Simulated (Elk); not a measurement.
## Ce: Fourier components of the all-electron density

```
Ce
1.0
    -1.94330    1.94330    1.94330
     1.94330   -1.94330    1.94330
     1.94330    1.94330   -1.94330
Ce
1
Direct
  0.00000 0.00000 0.00000
```

The cell is the one relaxed in the Materials Project (mp-10024), not relaxed further here; entries there can be hypothetical.

Where the f shell is localised, expect the real compound to differ from this run without U.

Runs of this kind can end on a higher state of the open shell or of the magnetic order, so this needn't be the ground state of the method.

No spin–orbit coupling, which matters for the heavy atoms here.

Computed with DFT, PBE, all-electron APW+lo, Dirac cores, scalar-relativistic bands (Elk 11.2.3 with local patches).

Numerical set-up: a Γ-centred 10×10×10 k mesh, Fermi–Dirac smearing of 0.0544 eV, R·Kmax = 8 on the mean sphere radius, lmax = 10, spin-polarised from start moments Ce up, ending with a cell moment of 1.01 μB; no run of a second program bears this one out, and levels, gaps and moments can depend on Elk's basis and start.

|F| is in electrons for the cell listed above (1 atom), for atoms at rest (no thermal factor, no anomalous dispersion); h k l refer to that cell's reciprocal vectors, one member of each set of equal d and |F|.

```tsv
h k l	count	d (Å)	sin θ/λ (1/Å)	F modulus (e)
1 0 -1	12	2.7482	0.182	47.32
1 -1 -1	6	1.9433	0.257	42.56
0 2 -1	24	1.5867	0.315	39.24
2 0 0	12	1.3741	0.364	36.75
2 -1 1	24	1.2290	0.407	34.82
1 -3 1	8	1.1220	0.446	33.25
0 1 -3	48	1.0387	0.481	?
2 -2 2	6	0.9716	0.515	30.62
1 3 -2	24	0.9161	0.546	29.55
3 -3 0	12	0.9161	0.546	29.54
3 -1 -3	24	0.8691	0.575	28.57
1 2 1	24	0.8286	0.603	27.72
2 0 -4	24	0.7933	0.630	26.90
0 1 -4	48	0.7622	0.656	26.13
3 2 -3	24	0.7622	0.656	26.12
3 2 -4	48	0.7096	0.705	?
4 0 0	12	0.6871	0.728	24.18
4 -4 1	24	0.6665	0.750	23.63
2 -5 1	24	0.6665	0.750	23.67
1 3 1	24	0.6478	0.772	?
```

Problem. Fill in the row 0 1 -3.

Solution. |F| = 31.84 e.

Problem. Fill in the row 3 2 -4.

Solution. |F| = 24.79 e.

Problem. Fill in the row 1 3 1.

Solution. |F| = 23.14 e.

Problem. What is F(000)?

Solution. The number of electrons in the cell, 58.

The Elk run behind this needed 2 min (wall time) on one thread (processor not recorded).
